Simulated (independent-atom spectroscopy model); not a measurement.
**Electron backscattering and penetration of Na₂CdGe₂S₆**

Material: Na₂CdGe₂S₆, density 2.963 g/cm³ (from a DFT-relaxed cell). Monte Carlo simulation with 6000 electron tracks, free-atom Dirac elastic cross sections and the Joy-Luo stopping power; no straggling, secondaries or channelling.

Beam tilt 0° from the normal.

```
beam (keV)  backscatter coefficient  mean exit energy / beam energy  depth holding 99 % of tracks (nm)  median deposition depth (nm)  radius holding 90 % of exits (nm)
         3                     0.27                            0.67                                150                            47                                 75
        10                     0.26                            0.67                                960                           310                                560
        30                     0.26                            0.68                               6000                          2000                               3400
```

Run: 1.6 s of CPU time on 1 thread of Intel(R) Xeon(R) Processor @ 2.60GHz (shared host), peak memory 0.87 GiB.
